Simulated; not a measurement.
Relaxing B2Pd5

These are results of DFT PBE, scalar-relativistic, plane waves, PAW, not measurements. Cutoff 420 eV, Γ-centred k mesh, Gaussian smearing, no spin polarisation in the final step.

The start is a database structure of B2Pd5, space group C2/c (No. 15).

```
CELL_PARAMETERS angstrom
6.38795 -2.47485 0.00000
6.38795 2.47485 0.00000
-0.67132 0.00000 5.42905
ATOMIC_POSITIONS crystal
B 0.79500 0.41700 0.07700
B 0.58300 0.20500 0.42300
B 0.20500 0.58300 0.92300
B 0.41700 0.79500 0.57700
Pd 0.64010 0.78530 0.31380
Pd 0.21470 0.35990 0.18620
Pd 0.35990 0.21470 0.68620
Pd 0.78530 0.64010 0.81380
Pd 0.00060 0.19100 0.42130
Pd 0.80900 0.99940 0.07870
Pd 0.99940 0.80900 0.57870
Pd 0.19100 0.00060 0.92130
Pd 0.42730 0.57270 0.25000
Pd 0.57270 0.42730 0.75000
```

Steps on the 4×4×4 mesh (14 atoms). 6 of 7 steps are shown, and the free energy counts from the last. Trial steps that were taken back and renewals of the plane-wave basis can be among the rows.

```
step  ΔF (meV/atom) V (Å³/atom) P (GPa) largest force component (eV/Å)
   1           22.4        12.26     6.47                           0.697
   2            7.7        12.82    -2.28                           0.406
   3            3.2        12.72    -0.85                           0.266
   4            0.6        12.66    -0.19                           0.061
   6            0.3        12.66    -0.01                           0.004
   7            0.0        12.66    -0.02                           0.004
```

A final relaxation ran on a 8×8×8 mesh. The relaxed crystal, C2/c (No. 15):

Space group C2/c (No. 15). a = 12.954 Å, b = 4.993 Å, c = 5.523 Å, α = 90.00°, β = 97.08°, γ = 90.00°
```tsv
atom	site	symmetry	x	y	z
B	8f	1	0.1144	0.2988	0.0786
Pd	8f	1	0.2119	0.5711	0.3148
Pd	8f	1	0.0961	0.0907	0.4187
Pd	4e	2	0.0000	0.5692	0.2500
```

```json
{
  "Volume per atom": "12.66 Å³",
  "Density": "10.37 g/cm³",
  "Energy over the elements": "-0.26 eV/atom",
  "Gap on the 8×8×8 mesh": "0 eV (a metal)"
}
```

The zero of energy is the elements' standard structures at the same level; no fitted shifts are applied.

The final run used a 8×8×8 mesh on its 14-atom cell and 0.10 eV smearing. For metals, differences of a few meV/atom aren't resolved.

Symmetry constrained the relaxation, so the result can be a saddle point.

Cost: 3 runs of about 41 core-minutes in all, on Arm Neoverse N1 (shared hosts).